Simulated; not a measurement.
Crystal: NbTe2.

```
Te Nb
1.0
     3.72046    0.00000    0.00000
    -1.86023    3.22202    0.00000
     0.00000    0.00000    7.14827
Te Nb
2 1
Direct
  0.33333 0.66667 0.25437
  0.66667 0.33333 0.74563
  0.00000 0.00000 0.00000
```

Measurements of this composition are mostly on another form, of space group No. 12.

| Quantity | Value |
| --- | --- |
| Program | unnamed code |
| Task | relaxation of cell and atoms |
| Functional | r2SCAN |
| Potentials or basis | built-in PAW |
| Cutoff | 500 eV (not typed: the program's choice for these potentials) |
| k mesh | 8 × 8 × 4 |
| Occupations | fermi-dirac, width 0.05 eV |
| Spin | no spin polarisation |
| Hubbard terms | Nb d U = 5 eV |

At the start: volume 28.56 Å³/atom.

Task: How do energy, volume and symmetry change on relaxing?

Result: It ends after 6 steps and the volume is 30.34 Å³/atom (+6.2 %); space group P-3m1 (No. 164, to 0.05 Å).

Step by step:
```tsv
step	energy change (eV)	largest force (eV/Å)	volume (Å³)
1	0.0000	0.0425	85.69
2	-0.0053	0.3494	95.63
3	-0.0329	0.0075	92.53
4	-0.0349	0.0152	90.92
5	-0.0350	0.0027	91.02
6	-0.0361	0.0027	91.02
```

Final structure:
```xyz
3
Lattice="3.8254 0.0000 0.0000 -1.9127 3.3129 0.0000 0.0000 0.0000 7.1821" Properties=species:S:1:pos:R:3 pbc="T T T"
Te    0.0000    2.2086    1.7745
Te    1.9127    1.1043    5.4076
Nb    0.0000    0.0000    0.0000
```

Caveat: the plane-wave basis is chosen anew once the cell has moved, so the energies of steps on either side of that aren't comparable; U without spin polarisation on a metal has little footing; the PAW data sets come from PBE, with cores solved anew for the run's functional, which leaves a small shift of forces and pressure; the U is typed as a test and isn't derived for this compound.

Cost: the r2SCAN+U cell relaxation behind this (3 atoms in its input) took 65 s of wall time on 2 threads of Arm Neoverse V1, with a peak memory of 0.66 GiB. The command was `dft run input.yaml --threads 2 --pin off --max-ram 5632MiB --backend cpu --events-out ev --progress --plain --runs-dir out`. The host was shared, and the program was a development build.
